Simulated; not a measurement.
TlCl: strain and displacement

```yaml
crystal:
  lattice:
    - [3.83400, 0.00000, 0.00000]
    - [0.00000, 3.83400, 0.00000]
    - [0.00000, 0.00000, 3.83400]
  atoms:
    - { symbol: Tl, position: [0.00000, 0.00000, 0.00000] }
    - { symbol: Cl, position: [0.50000, 0.50000, 0.50000] }
```

Atom numbers follow the list: Tl1, Cl2.

The cell is COD entry 9008794, as deposited and not checked against the literature; nothing was relaxed. It is an old determination, and later ones may differ.

No spin–orbit coupling, which matters for the heavy atoms here.

These are results of DFT, PBE, all-electron PAW with datasets made for the crystal, scalar-relativistic, not measurements.

The runs use a Γ-centred 8×8×8 k mesh, Fermi–Dirac smearing of 0.02 eV, cutoff 240 eV (chosen by the program for this cell), no spin polarisation.

The unchanged cell is at 1.29 GPa.

x, y and z are the Cartesian axes of the cell as listed; fractional coordinates follow a strain, and an engineering shear is twice the off-diagonal strain component.

Vzz stands for the principal value of largest size of the field-gradient tensor, whatever its axis.

No spin–orbit coupling: at heavy atoms the gradients can be off by tens of per cent for that reason.

(1) One change gave: energy change +1 meV/atom; stress change (xx, yy, zz, yz, xz, xy) 0.26, 0.26, -0.54, 0.00, 0.00, 0.00 GPa, compression positive; Vzz in 10²¹ V/m²: Tl1 0 → -0.72 (η = 0.00), Cl2 0 → 0.72 (η = 0.00); gap on the k mesh 2.08 → 1.97 eV. Which change was it?
A. equal xy, yz and zx engineering shear strains of +1.5 %
B. z strained by +2 % at fixed volume
C. atom 1 (Tl) moved by (0.1200, 0.0000, 0.0000) Å

Results:

(1) B. For equal xy, yz and zx engineering shear strains of +1.5 %: energy change under 1 meV/atom; stress change (xx, yy, zz, yz, xz, xy) 0.03, 0.03, 0.03, -0.11, -0.11, -0.11 GPa, compression positive; Vzz in 10²¹ V/m²: Tl1 0 → 1.91 (η = 0.00), Cl2 0 → -0.24 (η = 0.00); gap on the k mesh 2.08 → 2.07 eV. For atom 1 (Tl) moved by (0.1200, 0.0000, 0.0000) Å: energy change under 1 meV/atom; stress change (xx, yy, zz, yz, xz, xy) 0.10, 0.08, 0.08, 0.00, 0.00, 0.00 GPa, compression positive; change of the force on Tl1 (-0.034, 0.000, 0.000) eV/Å; Vzz in 10²¹ V/m²: Tl1 0 → 0.29 (η = 0.00), Cl2 0 → -0.12 (η = 0.00); gap on the k mesh 2.08 → 2.08 eV.

Cost: 4 timed runs behind this (inputs of 2 atoms) took 5.8 to 9.7 s of wall time each, on one thread (processor not recorded). The program was a development build.
